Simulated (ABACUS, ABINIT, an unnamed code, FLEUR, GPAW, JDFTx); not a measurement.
Mg3Sb2: 6 runs at one level of theory

```
CELL_PARAMETERS angstrom
4.58200 0.00000 0.00000
-2.29100 3.96813 0.00000
0.00000 0.00000 7.24400
ATOMIC_POSITIONS crystal
Sb 0.67979 0.34187 0.76064
Sb 0.33517 0.66624 0.23808
Mg 0.99633 0.01243 0.00115
Mg 0.66180 0.32716 0.36887
Mg 0.32705 0.67493 0.63198
```

Atoms were shifted at random by some hundredths of an Å from the given cell, which wasn't relaxed again for these runs.

Alike in all runs: task single point; functional PBEsol; k mesh 7 × 7 × 4; occupations fermi-dirac, width 0.05 eV; no spin polarisation; no spin-orbit coupling. Pressure is positive in compression and, in plane waves, holds the error of the finite cutoff.

| program and potentials | plane-wave cutoff (eV) | notes | pressure (GPa) | largest force (eV/Å) | energy over the undisturbed cell (meV/atom) |
| --- | --- | --- | --- | --- | --- |
| unnamed code, all-electron LAPW, scalar-relativistic | - | - | -0.22 | 0.739 | - |
| ABACUS, PseudoDojo NC SR 0.4.1 PBEsol standard, plane waves | 1143 | - | -0.19 | 0.740 | 9.09 |
| ABINIT, PseudoDojo NC SR PBEsol v0.4.1 standard | 1143 | - | ? | ? | - |
| GPAW, PAW data sets generated for this functional | 800 | - | -0.29 | 0.735 | - |
| FLEUR, all-electron, FLAPW | - | - | - | 0.740 | 9.05 |
| JDFTx, PseudoDojo-SR-PBEsol-0.4.1-standard with smoothed tails | 1143 | - | -0.19 | 0.740 | - |

Q: Estimate from the other rows what the run with ABINIT, PseudoDojo NC SR PBEsol v0.4.1 standard gave.

A: Pressure -0.19 GPa; largest force 0.741 eV/Å. The other rows, which needn't bracket it: pressure -0.29 to -0.19; largest force 0.735 to 0.740; energy over the undisturbed cell 9.05 to 9.09.

Wall time of the runs with 5 atoms in the input: PBEsol single point in the unnamed code, 55 s on 4 threads. They ran on various AMD EPYC, Arm Neoverse and Intel Xeon processors. The hosts were shared, and the unnamed code was a development build.
